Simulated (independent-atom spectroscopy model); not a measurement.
# Data sheet for LiB from an independent-atom model

Density 1.368 g/cm³ (from a DFT-relaxed cell); formula mass 17.8 g/mol; mass fractions Li 39.1 %, B 60.9 %.

**Neutron scattering length density.** Computed from tabulated neutron scattering lengths and cross sections; absorption goes as the wavelength, and magnetic scattering is left out.

Wavelength 4.75 Å.

```
Scattering length density                                : 1.58 × 10⁻⁶ Å⁻²
Absorption coefficient                                   : 103 cm⁻¹
Incoherent coefficient                                   : 0.122 cm⁻¹
N × coherent cross section (no crystal structure)        : 0.185 cm⁻¹
1/e length, absorption and incoherent                    : 0.0973 mm
X-ray scattering length density at Cu Kα (rₑNΣf₁, Henke) : 10.5 × 10⁻⁶ Å⁻²
```

**Ion backscattering.** Simulated ion backscattering from a thin film (Rutherford cross sections with L'Ecuyer screening, mean atomic weights, no energy loss or resonances); ideal resolution, and atoms about as light as the ion give no peak.

Conditions: 3 MeV ⁷Li ions, scattering angle 170°.

| energy (keV) | assignment | relative intensity | kinematic factor | cross section (b/sr) |
| --- | --- | --- | --- | --- |
| 139 | B | 100.0 | 0.0462 | 0.0112 |
